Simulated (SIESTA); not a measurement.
The system is NiO2.

```
CELL_PARAMETERS angstrom
2.43770 -1.40705 0.00000
2.43770 1.40705 0.00000
-1.60732 0.00000 4.52531
ATOMIC_POSITIONS crystal
Ni 0.00000 0.00000 0.00000
O 0.26200 0.26200 0.76900
O 0.73800 0.73800 0.23100
```

Base run:

* Program: SIESTA 5.4.2
* Functional: PBEsol
* Potentials or basis: PseudoDojo 0.4 standard (PBEsol files)
* Basis: DZP (energy shift 0.003 Ry; two zetas on semicore shells)
* Grid cutoff: 800 Ry
* Energy shift: 0.003 Ry
* k mesh: 11 × 11 × 6
* Occupations: fermi-dirac, width 0.05 eV
* Spin: collinear spin, ferromagnetic start
* Starting moments: [1.0, 0.0, 0.0] μB

Its results: band gap on the k mesh 0.60 eV, indirect (least direct gap 0.76 eV); pressure -16.2 GPa; net moment 0.00 μB per cell; largest force 1.768 eV/Å.

The run is repeated on the same cell with these changes: functional from PBEsol to LDA; potentials or basis from PseudoDojo 0.4 standard (PBEsol files) to PseudoDojo 0.4 standard (LDA files). What comes out?

Band gap on the k mesh 0.55 eV, indirect (least direct gap 0.71 eV); pressure -22.3 GPa; net moment 0.00 μB per cell; largest force 2.078 eV/Å.

Caveats: short orbitals over semicore shells can move pressures by several GPa; the basis of atomic orbitals isn't converged, which shifts pressures, moduli and gaps; forces of over 1 eV/Å show positions far from the minimum, so gaps and moduli don't describe the material at rest.

A k mesh can miss the band edges.

Wall time of the runs with 3 atoms in the input: LDA band structure, 80 s; PBEsol band structure, 82 s. They ran on one thread of Arm Neoverse V2. Launch command of the longer: `siesta < NiO2.fdf > NiO2.out 2>&1`. The times give a sense of scale, and aren't a controlled comparison. The hosts were shared with other jobs, which can slow a run.
